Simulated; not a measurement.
**AlWO₄ single point**

Input file of the program:

```yaml
crystal:
  lattice:
    - [4.604243, 2.896373, 0.0]
    - [4.604243, -2.896373, 0.0]
    - [0.184241, 0.0, -4.607157]
  atoms:
    - { symbol: Al, position: [0.259, 0.259, 0.5142] }
    - { symbol: Al, position: [0.741, 0.741, 0.4858] }
    - { symbol: W, position: [0.7716, 0.2284, 0.0] }
    - { symbol: W, position: [0.2284, 0.7716, 0.0] }
    - { symbol: O, position: [0.3953, 0.9055, 0.6988] }
    - { symbol: O, position: [0.0945, 0.6047, 0.3012] }
    - { symbol: O, position: [0.6047, 0.0945, 0.3012] }
    - { symbol: O, position: [0.9055, 0.3953, 0.6988] }
    - { symbol: O, position: [0.1141, 0.1141, 0.2209] }
    - { symbol: O, position: [0.8859, 0.8859, 0.7791] }
    - { symbol: O, position: [0.4023, 0.4023, 0.8025] }
    - { symbol: O, position: [0.5977, 0.5977, 0.1975] }
  symmetry: { tolerance: 0.0003 }
kpoints:
  mp_grid: { grid: [5, 5, 5], shift: [0, 0, 0] }
  band_path:
    path:
      - [0.0, 0.0, 0.0]
      - [0.34908924, -0.34908924, 0.0]
      - [-0.34908924, -0.65091076, 0.0]
      - [-0.5, -0.5, 0.0]
      - [0.0, 0.0, 0.0]
      - [-0.5, -0.5, -0.5]
      - [-0.34118171, -0.65881829, -0.5]
      - [0.34118171, -0.34118171, -0.5]
      - [0.0, 0.0, -0.5]
      - [0.0, 0.0, 0.0]
      - [0.0, -0.5, -0.5]
    npoints: 6
magnetization:
  spin_polarized: false
scf:
  occupations: { method: fermi_dirac }
  lower_state_search: "off"
  max_iter: 200
hamiltonian:
  pseudopotentials: { kind: paw }
  xc: pbe
basis:
  ecutwfc: 420
  fft_grid_basis: typed
output:
  forces: true
  stress: true
  eigenvalues: true
  populations: true
  elf: true
  write_potential: true
  volumetric_format: npy
  dos:
    e_range: [-12, 8]
    de: 0.05
    projected: { site_lists: { Al: [Al], O: [O], W: [W] } }
checkpoint:
  read: saved_state
```

The run starts from an earlier solution of this cell. 

Parts of the output:

```
SCF iter   1: F=—  Δρ=8.99e-4  dr2=4.28e-4
SCF iter   2: F=—  Δρ=4.46e-4  dr2=1.14e-4
SCF iter   3: F=—  Δρ=6.02e-5  dr2=7.51e-6
SCF iter   4: F=—  Δρ=2.24e-5  dr2=2.79e-7
SCF iter   5: F=-26393.8424 eV  Δρ=3.49e-6  dr2=1.28e-8
SCF iter   6: F=-26393.8424 eV  Δρ=1.16e-6  dr2=1.52e-9
Free energy (F): -26393.8424 eV
Harris-Foulkes:  -26393.8424 eV  (|F-HF|=3.27e-10)
Internal energy: -26393.8388 eV  (E = F + TS)
E sigma→0 (E₀):  -26393.8406 eV
Entropy (-TS):   -0.0036 eV (-0.298 meV/atom)
Fermi energy:    11.1232 eV
--- Per-component energies (eV) ---
  E_band       = -416.8926
  E_kinetic    = 2356.8663
  E_local      = -4938.6583  (includes V_loc(G=0)·N_el)
  E_nonlocal   = 397.7444
  E_hartree    = 1799.4255
  E_xc         = -1204.1286
  E_vxc        = -1289.5079  (∫ρ·V_xc dr)
  E_paw        = -19323.8396  (= ΣΔE_a)
  E_vpaw       = -542.2092  (= ΣTr[D̂ρ^β])
  E_aug_tail   = 0.0196  (compensation charges beyond the density's cutoff)
  E_ewald      = -5481.2682
  E_smearing   = -0.0036  (= −TS)
--- Forces (eV/Å), atoms counted from 1 ---
  atom   1  Al     0.1283     0.0000     0.1759
  atom   2  Al    -0.1283     0.0000    -0.1759
  atom   3  W      0.0000     0.0796     0.0000
  atom   4  W      0.0000    -0.0796     0.0000
  atom   5  O     -0.0232     0.1330     0.0418
  atom   6  O      0.0232     0.1330    -0.0418
  atom   7  O      0.0232    -0.1330    -0.0418
  atom   8  O     -0.0232    -0.1330     0.0418
  atom   9  O      0.0199     0.0000    -0.0492
  atom  10  O     -0.0199     0.0000     0.0492
  atom  11  O      0.0450     0.0000     0.0501
  atom  12  O     -0.0450     0.0000    -0.0501
--- Stress (GPa, compression-positive) ---
       -1.2093       0.0000      -0.2577
        0.0000      -2.4711       0.0000
       -0.2577       0.0000      -1.2245
  P = ⅓ Tr σ = -1.6350 GPa (-16.350 kbar)
--- Löwdin populations: 12 sites ---
  site symbol       q [e]
     0     Al      1.7923
     1     Al      1.7923
     2      W     12.3246
     3      W     12.3246
     4      O      6.6965
     5      O      6.6965
     6      O      6.6965
     7      O      6.6965
     8      O      6.5857
     9      O      6.5857
    10      O      6.6842
    11      O      6.6842
  spilling = 0.0054 (of n_electrons = 82.0000)
```

Origin: a database entry at a rescaled volume.

The run behind this (12 atoms in its input) took 32 s of wall time on one thread (processor not recorded). The program was a development build.
